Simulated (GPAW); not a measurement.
# TiClO (P1) in GPAW: single point with PBE

Aim: the single point of TiClO with PBE.

Everything below comes from runs of GPAW 26.7.0. Logs are shortened: lines on timing, memory, paths and dates and some standing lists are left out, and cuts for length are marked. The log counts tension as positive stress, the text compression.

## (1) The cell of the first run

The typed cell holds 6 atoms: a = 3.380 Å, b = 3.790 Å, c = 8.030 Å, α = 90.00°, β = 90.00°, γ = 90.00°.

## (2) Single point, PBE (atoms moved at random, drawn with an rms of 0.05 Å)

run.py reads:

```python
from ase.dft.bandgap import bandgap
from ase.io import read, write
from ase.units import GPa
from gpaw import GPAW, PW

atoms = read('POSCAR')

calc = GPAW(mode=PW(800),
            xc='PBE',
            kpts={'size': (8, 7, 4), 'gamma': True},
            occupations={'name': 'fermi-dirac', 'width': 0.05},
            nbands=45,
            convergence={'density': 1e-05, 'energy': 1e-05},
            maxiter=150,
            txt='gpaw.txt')
atoms.calc = calc
energy = atoms.get_potential_energy()
forces = atoms.get_forces()
stress = atoms.get_stress()
calc.write('gs.gpw')
write('result.traj', atoms)
print(f'Energy: {energy:.6f} eV')
print('Forces (eV/A):')
print(forces.round(4))
print('Stress (GPa):', (stress / GPa).round(3))
print('Fermi level:', round(calc.get_fermi_level(), 4), 'eV')
print(f'Gap: {bandgap(calc)[0]:.4f} eV, direct: {bandgap(calc, direct=True)[0]:.4f} eV')
```

POSCAR reads:

```
TiClO
1.0
    3.3800000000      0.0000000000      0.0000000000
    0.0000000000      3.7900000000      0.0000000000
    0.0000000000      0.0000000000      8.0300000000
Ti Cl O
2 2 2
Direct
    0.5013440000      0.0052640000      0.8774400000
    0.0090920000      0.5045760000      0.1188760000
   -0.0171600000      0.0036610000      0.6853790000
    0.5028430000      0.4974930000      0.3210220000
   -0.0027980000      0.0060830000      0.0620440000
    0.4927570000      0.5054310000      0.9372060000
```

Potentials or basis: GPAW PAW data sets (gpaw-data 1.2.1), pw.

Command:

```
OMP_NUM_THREADS=1 python run.py
```

gpaw.txt:

```text
__  _  _
 | _ |_)|_||  |
 |__||  | ||/\| - 26.7.0

Input parameters:
  mode=PW(ecut=800.0),
  convergence={'density': 1e-05, 'energy': 1e-05},
  kpts=MonkhorstPack(size=(8, 7, 4), gamma=True),
  maxiter=150,
  nbands=45,
  occupations=Occupations(name='fermi-dirac', width=0.05),
  xc=XC(name='PBE')

Diagonalizing LCAO Hamiltonian
Converting LCAO to pw mode
   .-------.
  /|       |
 * |  O    |
 | | Ti    |
 | |       |
 | |     Cl|
 | |       |
 | |       |
 | |  Cl   |
 | |       |
 |Ti-------.
 |/      O/
 *-------*

Atoms  # Å, Bohr magnetons
|   | symbol |         x |        y |        z |    initial magnetic moments |
|---|--------|-----------|----------|----------|-----------------------------|
| 0 |     Ti |  1.694543 | 0.019951 | 7.045843 | ( 0.0000,  0.0000,  0.0000) |
| 1 |     Ti |  0.030731 | 1.912343 | 0.954574 | ( 0.0000,  0.0000,  0.0000) |
| 2 |     Cl | -0.058001 | 0.013875 | 5.503593 | ( 0.0000,  0.0000,  0.0000) |
| 3 |     Cl |  1.699609 | 1.885498 | 2.577807 | ( 0.0000,  0.0000,  0.0000) |
| 4 |      O | -0.009457 | 0.023055 | 0.498213 | ( 0.0000,  0.0000,  0.0000) |
| 5 |      O |  1.665519 | 1.915583 | 7.525764 | ( 0.0000,  0.0000,  0.0000) |

Unit cell  # Å
| periodic |        x |        y |        z |  lengths |    angles |
|----------|----------|----------|----------|----------|-----------|
|      yes | 3.380000 | 0.000000 | 0.000000 | 3.380000 | 90.000000 |
|      yes | 0.000000 | 3.790000 | 0.000000 | 3.790000 | 90.000000 |
|      yes | 0.000000 | 0.000000 | 8.030000 | 8.030000 | 90.000000 |

Number of symmetries: 1
Symmetry operations  # r_c * U_cc + t_c -> r_c
|   | kind |            matrix            |
|---|------|------------------------------|
| 0 |  E   |  1, 0, 0,  0, 1, 0,  0, 0, 1 |

BZ-sampling:
  Number of BZ points: 224
  Number of IBZ points: 114

  Monkhorst-Pack size: [8, 7, 4]
  Monkhorst-Pack shift: [0.0625, 0.0, 0.125]

K-points  # in reciprocal-cell coordinates
|     |                                coordinates |     weight |
|-----|--------------------------------------------|------------|
|   0 | (  0.00000000,   0.00000000,   0.00000000) | 0.00446429 |
|   1 | (  0.00000000,   0.00000000,   0.25000000) | 0.00892857 |
|   2 | (  0.00000000,   0.00000000,   0.50000000) | 0.00446429 |
|   3 | (  0.00000000,   0.14285714,  -0.25000000) | 0.00892857 |
|   4 | (  0.00000000,   0.14285714,   0.00000000) | 0.00892857 |
|   5 | (  0.00000000,   0.14285714,   0.25000000) | 0.00892857 |
|   6 | (  0.00000000,   0.14285714,   0.50000000) | 0.00892857 |
|   7 | (  0.00000000,   0.28571429,  -0.25000000) | 0.00892857 |
|   8 | (  0.00000000,   0.28571429,   0.00000000) | 0.00892857 |
|   9 | (  0.00000000,   0.28571429,   0.25000000) | 0.00892857 |
| ... |                                            |            |
| 113 | (  0.50000000,   0.42857143,   0.50000000) | 0.00892857 |

Plane wave coefficients: 5320
Cutoff: 800.0 eV

Spin-components: 1 (collinear spins)
Bands:           45
Projectors:      32
Spin-degeneracy: 2
Datatype:        complex128

Parallelization:
  kpt:    1
  domain: 1
  band:   1

Density:
  Valence electrons: 50.0
  Components: 1
  Grid points: [24 25 54]
  Charge: 0.0  # |e|

Potential:
  Grid points: [24 25 54]

species:
  Ti:
    name:    Titanium
    Z:       22.0
    valence: 12
    core:    10
    charge:  0.0  # [|e|]
    compensation charges:
      type: gauss
      rc: 0.38  # [Å]
      lmax: 2
    cutoffs:
      filter: 2.23  # [Å]
      core: 1.02  # [Å]
    projectors
    | kind |    occ | energy [eV] | rcut [Å] |
    |------|--------|-------------|----------|
    |   3s |  2.000 |     -62.623 |    1.270 |
    |   4s |  2.000 |      -4.466 |    1.270 |
    |   3p |  6.000 |     -38.862 |    1.058 |
    |   4p |  0.000 |      -1.466 |    1.058 |
    |   3d |  2.000 |      -4.258 |    1.058 |
    |    d |        |      22.953 |    1.058 |

    Using partial waves for Ti as LCAO basis

  Cl:
    name:    Chlorine
    Z:       17.0
    valence: 7
    core:    10
    charge:  0.0  # [|e|]
    compensation charges:
      type: gauss
      rc: 0.25  # [Å]
      lmax: 2
    cutoffs:
      filter: 1.40  # [Å]
      core: 1.49  # [Å]
    projectors
    | kind |    occ | energy [eV] | rcut [Å] |
    |------|--------|-------------|----------|
    |   3s |  2.000 |     -20.689 |    0.794 |
    |   3p |  5.000 |      -8.594 |    0.794 |
    |    s |        |       6.523 |    0.794 |
    |    p |        |      18.617 |    0.794 |
    |    d |        |       0.000 |    0.794 |

    Using partial waves for Cl as LCAO basis

  O:
    name:    Oxygen
    Z:       8.0
    valence: 6
    core:    2
    charge:  0.0  # [|e|]
    compensation charges:
      type: gauss
      rc: 0.21  # [Å]
      lmax: 2
    cutoffs:
      filter: 1.17  # [Å]
      core: 0.83  # [Å]
    projectors
    | kind |    occ | energy [eV] | rcut [Å] |
    |------|--------|-------------|----------|
    |   2s |  2.000 |     -23.961 |    0.688 |
    |   2p |  4.000 |      -9.029 |    0.598 |
    |    s |        |       3.251 |    0.688 |
    |    p |        |      18.182 |    0.598 |
    |    d |        |       0.000 |    0.619 |

    Using partial waves for O as LCAO basis

Reference energy: -75639.631957  # eV

eigensolver:
  PPCG
  Converge bands: occupied
  niter=2

density mixing:
  MSR1-Mixer
  Pratt-step length: 0.05
  Maximum mixing coefficient: 0.75
  Old densities: 10
  SVD Regularization: 0.005
  Good broyden scale: 1.0
  Trust region scale: 1.0
  Backstep threshold: 4.0
  History deletion threshold: 6.0
  Fourier metric: weight=20.0, sigma=0.015

occupation numbers:
  Fermi-Dirac:
    width: 0.0500  # eV

poisson solver:
  ecut: 6400.0  # eV

xc functional:
  name: PBE with 2 nearest neighbor stencil

convergence criteria:
- Maximum integral of absolute [dens]ity change: 1e-05 electrons / valence electron
- Maximum [total energy] change in last 3 cyles: 1e-05 eV / valence electron
- Maximum integral of absolute [eigenst]ate change: 4e-08 eV^2 / valence electron
maximum number of iterations: 150

SCF iterations
|iter     | |      energy | eigst |  dens |
|---------|-|-------------|-------|-------|
|iter:   1| |  -44.656314 | +0.32 |       |
|iter:   2| |  -43.416371 | -1.41 | -1.02 |
|iter:   3| |  -41.085824 | -0.82 | -1.07 |
|iter:   4| |  -44.481293 | -1.18 | -1.30 |
|iter:   5| |  -40.844105 | -1.54 | -1.14 |
|iter:   6| |  -42.486753 | -1.35 | -1.43 |
|iter:   7| |  -40.976908 | -1.84 | -1.25 |
|iter:   8| |  -40.738809 | -2.33 | -1.46 |
|iter:   9| |  -40.700188 | -3.24 | -1.92 |
|iter:  10| |  -40.709701 | -3.42 | -2.42 |
|iter:  11| |  -40.697403 | -4.02 | -2.16 |
|iter:  12| |  -40.697413 | -5.45 | -3.10 |
|iter:  13| |  -40.697438c| -6.08 | -3.60 |
|iter:  14| |  -40.697449c| -6.58 | -3.95 |
|iter:  15| |  -40.697444c| -7.60c| -3.96 |
|iter:  16| |  -40.697443c| -7.75c| -4.78 |
|iter:  17| |  -40.697444c| -7.97c| -4.88 |
|iter:  18| |  -40.697445c| -9.03c| -5.70c|

Converged in 18 steps
Energy contributions relative to reference atoms: (reference = -75639.631957)

Energy contributions:
  Kinetic:          51.575604
  Coulomb:         -55.136683
  Zero:              0.668788
  External:          0.000000
  Xc:              -37.780465
  Entropy:          -0.049378
  Spinorbit:         0.000000
  ----------------------------
  Free energy:     -40.722134
  Extrapolated:    -40.697445

dipole moment: (10.558138, -35.799940, -0.366285)  # |e|*Ang

Fermi level: 6.067
Eigenvalues  # (at kpt = [0.000, 0.000, 0.000])
| band index |      eig [eV] | occ [0-2] |
|------------|---------------|-----------|
|          0 |       -52.445 |     2.000 |
|        ... |               |           |
|         19 |         1.248 |     2.000 |
|         20 |         1.541 |     2.000 |
|         21 |         1.666 |     2.000 |
|         22 |         1.800 |     2.000 |
|         23 |         2.162 |     2.000 |
|         24 |         5.546 |     2.000 |
[... 8 lines left out ...]
|         33 |         8.452 |     0.000 |
|         34 |         9.558 |     0.000 |
|        ... |               |           |
|         44 |        17.621 |     0.000 |

No gap
No difference between direct/indirect transitions

Forces  # eV/Ang
|        x |        y |        z |
|----------|----------|----------|
| -0.51506 |  0.00660 |  2.24226 |  # Ti   0
| -0.17674 |  0.05044 | -1.20929 |  # Ti   1
|  0.56290 | -0.00044 | -2.04320 |  # Cl   2
|  0.07105 |  0.02187 |  1.03534 |  # Cl   3
| -0.04000 | -0.07730 | -0.09733 |  # O    4
|  0.09803 | -0.00155 |  0.07190 |  # O    5

Stress tensor  # eV/Ang^3
|         x |         y |         z |
|-----------|-----------|-----------|
| -0.005122 |  0.000030 |  0.009084 |
|  0.000030 | -0.013467 | -0.000478 |
|  0.009084 | -0.000478 | -0.046878 |

# Writing to gs.gpw (mode='')
```

It took 13 min on 1 thread of Intel Xeon Platinum 8259CL at 2.50GHz (Skylake/Cascade Lake), shared host; peak memory 0.8 GiB.

Results:

```
Free energy            : -40.7221 eV
Pressure               : 3.5 GPa
Largest force          : 2.301 eV/Å
Band gap on the k mesh : none (metal or under the smearing width)
```

Forces on the atoms (eV/Å):
```
Ti  -0.515  0.007  2.242
Ti  -0.177  0.050 -1.209
Cl   0.563  0.000 -2.043
Cl   0.071  0.022  1.035
O   -0.040 -0.077 -0.097
O    0.098 -0.002  0.072
```

Caveat: the cell's inner coordinates are idealised or old, which leaves forces on the atoms; semilocal functionals often make such compounds metallic where correlation or magnetic order opens a gap, which also shifts bond lengths.
